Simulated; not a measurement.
# SnS under changes of volume

One of the cells (24.389 Å³/atom); the others are scaled copies at fixed shape and fractional positions:

```xyz
2
Lattice="0.0000 2.9000 2.9000 2.9000 0.0000 2.9000 2.9000 2.9000 0.0000" Properties=species:S:1:pos:R:3 pbc="T T T"
Sn    2.9000    2.9000    2.9000
S     0.0000    0.0000    0.0000
```

Measurements of this composition are mostly on another form, of space group No. 62.

- Program: an electronic-structure code
- Functional: PBE
- Potentials or basis: all-electron LAPW, scalar-relativistic
- Cutoff: 196 eV (chosen from the basis error)
- Basis error allowed: 0.0005 eV/atom
- k mesh: 8 × 8 × 8
- Occupations: fermi-dirac, width 0.05 eV
- Spin: no spin polarisation

```csv
volume (Å³/atom),energy over the lowest point (meV/atom),pressure (GPa),gap on the mesh (eV)
22.926,32.09,5.4,0.71
23.413,17.87,3.9,0.68
23.901,8.04,2.5,0.66
24.389,2.21,1.3,0.63
24.877,0.00,0.2,0.54
25.365,?,?,?
25.852,5.09,-1.8,0.36
```

Q: What does the run at 25.365 Å³/atom give?

A: Energy over the lowest point 1.06 meV/atom; pressure -0.8 GPa; gap on the mesh 0.44 eV.

Worked out: A Birch-Murnaghan fit of order 3 (a polynomial in V^(-2/3)) to the other rows has its minimum at 24.96 Å³/atom with B0 = V·E''(V) = 54 GPa and B' = 4.1. It gives 1.07 meV/atom at 25.365 Å³/atom, against the run's 1.06, and -dE/dV = -0.9 GPa, against -0.8. A parabola through the other rows of the gap, of slope -4.84 eV per unit of ln V there, gives 0.46 eV, against the run's 0.44.

Energies are extrapolated to zero smearing.

Caveats: spin-orbit coupling is left out, which moves the levels of the heavy elements.

A mesh can miss the band edges.

Run times: 7 timed runs behind this (PBE single point; inputs of 2 atoms) needed 4.8 to 7.6 s of wall time each (median 5.8 s), on one thread of AMD EPYC 7R13 (Zen 3). Launch command: `dft run input.yaml --threads 1 --pin off --max-ram 3072MiB --backend cpu --events-out ev --progress --plain --runs-dir out`. The hosts were shared, and the program was a development build.
